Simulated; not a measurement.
# KNbO3 (Amm2): zone-centre phonons and dielectric response

Perturbation theory with PBEsol on the PBEsol cell, ground state and force constants on a 6×6×6 mesh. The values are computed, spin-unpolarised, and not measurements.

The symmetry is Amm2 (No. 38, orthorhombic); a = 3.962 Å, b = 5.684 Å, c = 5.703 Å in the conventional setting, 12.84 Å³ an atom. K is surrounded by 12 O at 2.73–2.97 Å; Nb is surrounded by 6 O at 1.88–2.15 Å; O is surrounded by 2 Nb at 1.99 Å and 4 K at 2.73–2.97 Å; O is surrounded by 2 Nb at 1.88–2.15 Å and 4 K at 2.78–2.87 Å.

```
K Nb O
1.0
     3.96168    0.00000    0.00000
     0.00000    2.84223    2.85156
     0.00000   -2.84223    2.85156
K Nb O
1 1 3
Cartesian
  1.9808 0.0000 2.9237
  0.0000 0.0000 0.0005
  1.9808 0.0000 0.1903
  0.0000 1.4331 1.6023
  0.0000 -1.4331 1.6023
```

Optical modes without the longitudinal term (negative means imaginary):
```
ω (cm⁻¹)  degeneracy  IR intensity, summed over the level ((D/Å)²/amu)
     -52           1                                             69.78
     176           1                                              1.10
     179           1                                              2.81
     179           1                                              0.67
     239           1                                             35.75
     252           1                                              7.05
     262           1                                              0.00
     267           1                                             33.06
     280           1                                              0.03
     495           1                                             24.09
     524           1                                             34.93
     576           1                                             30.21
```

One optical level at Γ is imaginary (52i cm⁻¹, printed negative). By the program's warning the force constants, and with them frequencies and ε⁰, aren't converged on this mesh, so whether the cell is unstable needs a finer one. Of the real levels 10 are infrared active, the strongest at 239 cm⁻¹.

The electronic dielectric tensor ε∞ is 5.99, 5.51 and 5.15 along x, y and z. Born charges, averaged over directions: K +1.16, Nb +8.08, O -3.29 to -2.97 e. The program notes that the ground state's band table doesn't vouch for all the bands that the response reads.

For comparison, on the r2SCAN cell the mean ε∞ is 4.90 with r2SCAN (ground state on 6×6×6; least gap 2.50 eV), 5.31 with PBE (ground state on 6×6×6; least gap 2.12 eV).

The runs are scalar-relativistic, without spin-orbit coupling.
